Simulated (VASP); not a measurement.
**Bi2O3: single point with PBEsol**

The system is Bi2O3.

```xyz
5
Lattice="3.8535 0.0000 0.0000 -1.9268 3.3372 0.0000 0.0000 0.0000 5.9273" Properties=species:S:1:pos:R:3 pbc="T T T"
Bi    1.9268    1.1124    4.4839
Bi    0.0000    2.2248    1.4434
O     1.9268    1.1124    2.1841
O     0.0000    2.2248    3.7432
O     0.0000    0.0000    0.0000
```

Measurements of this composition are mostly on another form, of space group No. 14.

```yaml
Program: VASP 6.6.1
Task: single point
Functional: PBEsol
Potentials_or_basis: VASP PAW PBE potentials, release 64 (Bi_d, O)
Cutoff: 520 eV
k_mesh: 6 × 6 × 4
Occupations: gaussian, width 0.1 eV
Spin: no spin polarisation
Dipole_correction: no
Further_INCAR_settings: ALGO = Normal; EDIFF = 1e-07; NBANDS = 32
```

```json
{
  "Pressure": "-0.5 GPa",
  "Largest force": "0.111 eV/Å",
  "Band gap on the k mesh": "1.05 eV, indirect (least direct gap 1.54 eV)"
}
```

Forces on the atoms (eV/Å):
```
Bi   0.000  0.000  0.111
Bi   0.000  0.000 -0.111
O    0.000  0.000 -0.015
O    0.000  0.000  0.015
O    0.000  0.000  0.000
```

Stress tensor (GPa, compression positive):
```
-0.55  0.00  0.00
 0.00 -0.55  0.00
 0.00  0.00 -0.31
```

Levels at points of the mesh, in eV from the valence-band top:
| k point | band 20 | band 21 | band 22 | band 23 | band 24 | band 25 | band 26 | band 27 | band 28 | band 29 |
| --- | --- | --- | --- | --- | --- | --- | --- | --- | --- | --- |
| (0.00, 0.00, 0.00) | -2.66 | -2.18 | -2.18 | -2.06 | -0.40 | 2.21 | 4.17 | 4.17 | 4.55 | 4.55 |
| (0.50, 0.00, 0.00) | -2.91 | -2.65 | -2.04 | -1.69 | 0.00 | 2.81 | 4.17 | 5.16 | 5.24 | 5.44 |
| (0.00, 0.00, 0.50) | -2.71 | -2.13 | -2.13 | -1.59 | -0.75 | 1.33 | 3.01 | 3.01 | 4.57 | 5.95 |
| (0.50, 0.00, 0.50) | -3.59 | -1.66 | -1.53 | -1.49 | -0.49 | 1.05 | 4.26 | 4.62 | 5.38 | 5.51 |

Run time: 74 s on 1 thread of Intel(R) Xeon(R) Platinum 8259CL CPU @ 2.50GHz (Skylake/Cascade Lake), on a shared host, peak memory 0.21 GiB.

Caveat: the PAW data sets were made with another functional, which shifts forces and pressure a little; spin-orbit coupling is left out, which as a rule narrows the gap of such compounds by several tenths of an eV. A k mesh can miss the band edges.
